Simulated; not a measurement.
Density of states of RbNbO3 (Pm-3m, a = 4.040 Å, b = 4.040 Å, c = 4.040 Å, α = 90.00°, β = 90.00°, γ = 90.00°), in states per eV and primitive cell, averaged over bins of 0.4 eV. Theory: DFT r2SCAN, scalar-relativistic, plane waves, PAW.

Settings: cutoff 500 eV, Γ-centred mesh 8×8×8 on the computed 5-atom cell, Gaussian smearing of 0.02 eV; no spin polarisation.

The cell is relaxed at this level. The states (both spins) are summed by tetrahedra on a 12×12×12 mesh at the self-consistent density. Energies are bin centres; the table starts no lower than −8 eV and ends at 6 eV, or lower where the solved bands end.

The gap is 1.86 eV at this level, with the zero inside it.

```tsv
E − E_F (eV)	total	O 2p	Nb 4d	Rb 4p	Nb 5s
-6.15	1.80	1.10	0.64	0.01	0.04
-5.75	2.00	1.31	0.54	0.01	0.09
-5.35	1.56	1.09	0.33	0.01	0.07
-4.95	1.85	1.30	0.39	0.02	0.06
-4.55	2.82	1.95	0.65	0.06	0.04
-4.15	2.64	1.89	0.50	0.09	0.03
-3.75	5.78	3.93	1.29	0.40	0.02
-3.35	5.76	4.40	0.98	0.20	0.01
-2.95	2.52	2.05	0.33	0.06	0.01
-2.55	2.66	2.33	0.18	0.03	0.01
-2.15	4.45	4.11	0.12	0.07	0.00
-1.75	6.77	6.38	0.11	0.13	0.00
-1.35	3.11	3.03	0.01	0.02	0.00
-0.95	1.28	1.26	0.00	0.00	0.00
-0.55	0.00	0.00	0.00	0.00	0.00
-0.15	0.00	0.00	0.00	0.00	0.00
0.25	0.00	0.00	0.00	0.00	0.00
0.65	0.00	0.00	0.00	0.00	0.00
1.05	0.34	0.01	0.32	0.00	0.00
1.45	0.79	0.08	0.70	0.00	0.00
1.85	1.02	0.16	0.84	0.00	0.00
2.25	1.24	0.26	0.95	0.00	0.00
2.65	1.57	0.38	1.13	0.00	0.00
3.05	2.23	0.60	1.53	0.00	0.00
3.45	3.71	1.09	2.44	0.00	0.00
3.85	2.20	0.67	1.35	0.00	0.00
```

The columns after the total are the main Löwdin projections on the occupied valence shells of the potentials; 4 others are left out. The rest of the total lies in those, in shells that are empty in the free atom, which aren't projected, and between the atoms.

Whether RbNbO3 exists in this form wasn't checked. Symmetry holds off the tilts and polar distortions that many cubic perovskites undergo.

Time and hardware: 3 timed runs behind this took 9 to 58 s of wall time each, on one thread (processor not recorded). Among them: r2SCAN single point, 58 s. The program was a development build.
